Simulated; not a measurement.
Cell and atoms are relaxed with the symmetry kept. Start:

```cif
data_structure
_symmetry_space_group_name_H-M 'R-3:H'
_symmetry_Int_Tables_number 148
_cell_length_a 10.3391
_cell_length_b 10.3391
_cell_length_c 11.9706
_cell_angle_alpha 90.000
_cell_angle_beta 90.000
_cell_angle_gamma 120.000
_cell_volume 1108.18
loop_
_atom_site_label
_atom_site_type_symbol
_atom_site_symmetry_multiplicity
_atom_site_Wyckoff_symbol
_atom_site_fract_x
_atom_site_fract_y
_atom_site_fract_z
_atom_site_occupancy
Te1 Te 6 c 0.00000 0.00000 0.28502 1
Te2 Te 18 f 0.30228 0.33958 0.58031 1
Mo1 Mo 18 f 0.52427 0.34802 0.42888 1
```

These are results of DFT PBE+D3(BJ), scalar-relativistic, plane waves, PAW, not measurements.

Plane waves to 420 eV, a k mesh through Γ of 6×6×6 on the computed 14-atom cell and Gaussian smearing (0.10 eV); no spin polarisation.

What does it relax to?

The volume goes down by 2.06 Å³/atom to 24.32 Å³/atom, and the energy falls by 21.7 meV/atom. Final structure:
```xyz
14
Lattice="5.0387 2.9091 3.8716 -5.0387 2.9091 3.8716 0.0000 -5.8182 3.8716" Properties=species:S:1:pos:R:3 pbc="T T T"
Te    0.0000    0.0000    3.4192
Te    0.0000    0.0000    8.1955
Te    1.2945    2.8772    6.7544
Te   -3.1390   -0.3175    6.7544
Te    1.8445   -2.5597    6.7544
Te   -1.2945   -2.8772    4.8603
Te    3.1390    0.3175    4.8603
Te   -1.8445    2.5597    4.8603
Mo    3.5001    3.0759    5.0263
Mo   -4.4139    1.4932    5.0263
Mo    0.9138   -4.5691    5.0263
Mo   -3.5001   -3.0759    6.5884
Mo    4.4139   -1.4932    6.5884
Mo   -0.9138    4.5691    6.5884
```

Cost: 1 run of about 34 core-minutes, on Arm Neoverse N1 (shared hosts).